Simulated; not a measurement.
## Point defect: Be on a B site in BP

All numbers below come from DFT PBE, scalar-relativistic, plane waves, PAW. Run with 420 eV cutoff, 2×2×2 k-mesh, shifted by half a step, Gaussian smearing of 0.01 eV, collinear spin in charge 0 alone.

Host crystal, relaxed:

```cif
data_structure
_symmetry_space_group_name_H-M 'P 1'
_symmetry_Int_Tables_number 1
_cell_length_a 3.1997
_cell_length_b 3.1997
_cell_length_c 5.3056
_cell_angle_alpha 90.000
_cell_angle_beta 90.000
_cell_angle_gamma 120.000
_cell_volume 47.04
loop_
_atom_site_label
_atom_site_type_symbol
_atom_site_fract_x
_atom_site_fract_y
_atom_site_fract_z
_atom_site_occupancy
B1 B 0.66667 0.33333 0.50038 1
B2 B 0.33333 0.66667 0.00038 1
P1 P 0.66667 0.33333 0.87462 1
P2 P 0.33333 0.66667 0.37462 1
```

Supercell of 48 atoms, rows in host cell vectors: 0 -2 -1; -2 0 -1; 2 2 -1. Atoms relax at the host's cell, keeping the symmetry that the supercell leaves at the site. The cell is small, so energies carry finite-size errors of tenths of an eV. The host's Kohn–Sham gap is 1.08 eV. Atoms are taken from and returned to the elements' standard states. Charged cells are corrected for image charges with the computed static dielectric tensor (mean 9.2) and aligned with the host's potential at far atoms (alignment terms reach 0.24 eV). No band-filling term is added, and the Fermi level counts from the host's valence band top.

Starting moments were lost in some runs.

Defect: Be on a B site at (0.667, 0.333, 0.500) of the host cell.

Question: What is the formation energy of the neutral defect?

Answer: 1.23 eV.

Question: Does the neutral defect carry a moment, and how do its surroundings relax?

Answer: It adds no moment. The nearest neighbours before are 3 P at 1.96 Å, 1 P at 1.99 Å; after relaxation the atoms near the site are 1 P at 2.04 Å, 3 P at 2.05 Å; the largest move is 0.08 Å.

Question: Charges +1, 0, -1 were computed. Which is stable where in the gap?

Answer: Among the charges computed the stable one is -1 at the valence band top and stays so across the gap. In charge +1, 0 the extra carrier would gain by moving to a band edge of the host, so it isn't bound in the gap. In charge +1, 0 the cell has partly filled bands: a level of the defect may be part filled, the carrier may sit in the host's bands, or levels may cross between the k points, so transitions that involve it are doubtful. Levels between neighbouring charges: (+1/0) -0.62 eV, (0/-1) -0.12 eV.

Run times: 7 of the runs behind this (inputs of 2 to 48 atoms) took 0.82 to 98 s of wall time each (median 6.1 s), on 1 to 8 threads of Arm Neoverse V1 (where recorded). Among them: PBE single point, 6.1 s on 4 threads; PBE relaxation (3 runs), 35 to 98 s each on 4 threads. Launch command of the longest: `dft run input.yaml --threads 4 --pin off --max-ram 6144MiB --backend cpu --events-out ev --progress --plain --runs-dir out`. This isn't a like-for-like benchmark. Some machines were shared, and the program was a development build.
